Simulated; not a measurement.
The system is Bi.

```
CELL_PARAMETERS angstrom
-1.98143 1.98143 1.98143
1.98143 -1.98143 1.98143
1.98143 1.98143 -1.98143
ATOMIC_POSITIONS crystal
Bi 0.00000 0.00000 0.00000
```

This isn't the form of Bi at room conditions, which is rhombohedral.

Base run:

* Program: an electronic-structure code
* Functional: r2SCAN
* Potentials or basis: all-electron LAPW, scalar-relativistic
* Cutoff: 159 eV (chosen from the basis error)
* Basis error allowed: 0.001 eV/atom
* k mesh: 9 × 9 × 9
* Occupations: fermi-dirac, width 0.05 eV
* Spin: no spin polarisation

Its results: pressure 0.1 GPa.

Task: The run is repeated on the same cell with these changes: functional from r2SCAN to LDA. What comes out?

Result: Pressure -3.3 GPa.

Time and hardware: of two timed runs behind this, the shorter took 11 s of wall time and the longer 16 s, on one thread of Intel Xeon at 2.5 GHz (Skylake/Cascade Lake). The hosts were shared with other jobs. The program was a development build.
